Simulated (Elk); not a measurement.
CdSe:

```
CELL_PARAMETERS angstrom
0.00000 3.07027 3.07027
3.07027 0.00000 3.07027
3.07027 3.07027 0.00000
ATOMIC_POSITIONS crystal
Cd 0.00000 0.00000 0.00000
Se 0.25000 0.25000 0.25000
```

Measurements of this composition are mostly on another form, of space group No. 186.

Base run:

```yaml
Program: Elk 11.2.3 (patched build)
Functional: LDA
Potentials_or_basis: APW+lo
rgkmax: 8
k_mesh: 8 × 8 × 8
Occupations: fermi-dirac, width 0.05 eV
Spin: spin-orbit coupling, no magnetisation
```

Its results: band gap on the k mesh 0.15 eV, direct.

**Question.** The run is repeated on the same cell with these changes: spin from spin-orbit coupling, no magnetisation to no spin polarisation. What comes out?

**Answer.** Band gap on the k mesh 0.27 eV, direct.

Spin-orbit coupling splits the band edges, which narrows the gap.

Caveats: spin-orbit coupling enters by a second variation, which tends to give splittings of heavy p shells too low and no reliable volumes (some runs).

Not every run made on this cell is shown here.

Wall times with 2 atoms in the input: LDA band structure, 17 s; LDA band structure with spin-orbit coupling, 1.8 min. They ran on 4 threads of Arm Neoverse V1. Launch command: `OMP_NUM_THREADS=4 elk`. This isn't a like-for-like benchmark. The hosts were shared, so the times are rough.
